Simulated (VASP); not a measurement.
The system is TaC.

```xyz
2
Lattice="0.0000 2.2230 2.2230 2.2230 0.0000 2.2230 2.2230 2.2230 0.0000" Properties=species:S:1:pos:R:3 pbc="T T T"
Ta   -0.0548    0.0667    0.0491
C     2.1118    2.3154    2.0958
```

The cell isn't the ideal one: atoms moved at random, drawn with an rms of 0.15 Å.

| Property | Result |
| --- | --- |
| Program | VASP 6.6.1 |
| Task | relaxation of the atoms |
| Functional | AM05 |
| Dispersion | D4 |
| Potentials or basis | VASP PAW PBE potentials, release 64 (Ta_pv, C) |
| Cutoff | 520 eV |
| k mesh | 10 × 10 × 10 |
| Occupations | fermi-dirac, width 0.05 eV |
| Spin | no spin polarisation |

At the start: pressure 0.5 GPa; volume 10.99 Å³/atom.

**Question.** Where does the relaxation end?

**Answer.** Over 9 steps the energy falls by 115.8 meV/atom; space group Fm-3m (No. 225, to 0.05 Å).

The path:
| step | energy change (eV) | largest force (eV/Å) | pressure (GPa) |
| --- | --- | --- | --- |
| 1 | 0.0000 | 2.5280 | 0.45 |
| 2 | -0.2039 | 0.8572 | -4.37 |
| 3 | -0.2312 | 0.1085 | -5.02 |
| 4 | -0.2313 | 0.0915 | -5.02 |
| 5 | -0.2313 | 0.1032 | -5.02 |
| 6 | -0.2316 | 0.0527 | -5.03 |
| 7 | -0.2316 | 0.0432 | -5.03 |
| 8 | -0.2317 | 0.0105 | -5.03 |
| 9 | -0.2317 | 0.0004 | -5.03 |

Final structure:
```
Ta C
1.0
     0.00000    2.22300    2.22300
     2.22300    0.00000    2.22300
     2.22300    2.22300    0.00000
Ta C
1 1
Direct
  0.03837 0.98373 0.99163
  0.53838 0.48372 0.49163
```

Caveat: the PAW data sets were made with another functional, which shifts forces and pressure a little; pairwise dispersion overbinds metals, which lowers pressure and volume.

Time and hardware: the AM05+D4 relaxation behind this (2 atoms in its input) took 2.2 min of wall time on one MPI rank of Intel Xeon 6975P-C (Granite Rapids). Command: `mpirun -np 1 vasp_std > vasp.out`. The host was shared with other jobs.
